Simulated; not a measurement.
An input (plane waves, PAW) for CaMn2As2 that has something wrong with it:

```yaml
crystal:
  lattice:
    - [4.152748247202, 0.0, 0.0]
    - [-2.076374123601, 3.596385477598, 0.0]
    - [0.0, 0.0, 6.9579964054]
  atoms:
    - { symbol: As, position: [0.6666666666667, 0.3333333333333, 0.7365838999] }
    - { symbol: As, position: [0.3333333333333, 0.6666666666667, 0.263416317] }
    - { symbol: Ca, position: [0.0, 0.0, -1.405e-07] }
    - { symbol: Mn, position: [0.3333333333333, 0.6666666666667, 0.613716813], spin: 3.5 }
    - { symbol: Mn, position: [0.6666666666667, 0.3333333333333, 0.3862831107], spin: -3.5 }
basis:
  ecutwfc: 420
  ecutrho_ratio: 4
kpoints:
  mp_grid: { grid: [8, 8, 4] }
hamiltonian:
  xc: pbe
scf:
  occupations: { method: gaussian, width: 0.05 }
  max_iter: 3
output:
  forces: true
  stress: true
magnetization:
  spin_polarized: true
```

Launched as:
```sh
dft run input.yaml --threads 4 --pin off --max-ram 7168MiB --backend cpu --events-out ev --progress --plain --runs-dir out
```

Q: What is wrong with it?

A: Too few SCF iterations. Against the sound input: scf.max_iter: 3.

What the program printed:

```
SCF iter   1: F=—  HF=-19329.606946 eV  |F-HF|=—  |Δ(HF+E_count)|=         —  Δρ=3.85e-2 (↑3.85e-2 ↓3.85e-2)  dr2=4.81e0  dr2_m=7.94e-1  M= 0.000 μB ∫|m|=8.017 μB
Mixer restart at iter 1: flushing history
SCF iter   2: F=—  HF=-19329.482922 eV  |F-HF|=—  |Δ(HF+E_count)|=   1.24e-1  Δρ=2.52e-2 (↑2.52e-2 ↓2.52e-2)  dr2=2.13e0  dr2_m=3.30e-1  M= 0.000 μB ∫|m|=8.010 μB
SCF iter   3: F=—  HF=-19329.686043 eV  |F-HF|=—  |Δ(HF+E_count)|=   2.03e-1  Δρ=5.57e-3 (↑5.57e-3 ↓5.57e-3)  dr2=1.99e-1  dr2_m=2.69e-3  M=0.000 μB ∫|m|=7.983 μB
```

```
Error: did not converge after 3 iterations: dr2 = 1.99e-1 (threshold 1.00e-7), under the density mixer `msr1`, which `scf.mixing.algorithm: auto` chose by the deck's other keys (type `scf.mixing.algorithm: msr1` to keep it); raise `scf.max_iter`, which need not help a stalled SCF, or adjust the mixing (`scf.mixing`) or, under a smearing, its width (`scf.occupations.width`, in either direction: another width is another result); this SCF holds its density and magnetisation to the symmetry operations that it keeps, and cannot end on a state that breaks one of them: if the state sought breaks one, re-run with `crystal.symmetry.detect: false`, without `crystal.symmetry.time_reversal: true`, on a non-collinear deck whose state breaks time reversal, with `crystal.symmetry.time_reversal: false` beside it (there exact exchange or a DFT+U term alone can polarise the run; a magnetic state wants starting …
```

The run ended without convergence. It ran for 5.8 s on 4 threads of Arm Neoverse V1, on a shared host, peak memory 0.55 GiB. The run before the change (PBE, 420 eV, 8×8×4 mesh) gave:

```tsv
run	P (GPa)	gap on the mesh (eV)	cell moment (μB)	largest force component (eV/Å)
sound	0.0	metal	0.00	0.006
```

The two runs also differ in their start: the sound one had the moments 0.00, 0.00, 0.00, 3.83, -3.83 μB typed, and went on from the state of an earlier run.

The chain of runs began from a structure of the Materials Project database, expanded in volume; all values here are this work's own. Such entries can be computed or ordered models and not known phases.

Of that run: The run wasn't fully tested for a lower electronic state.
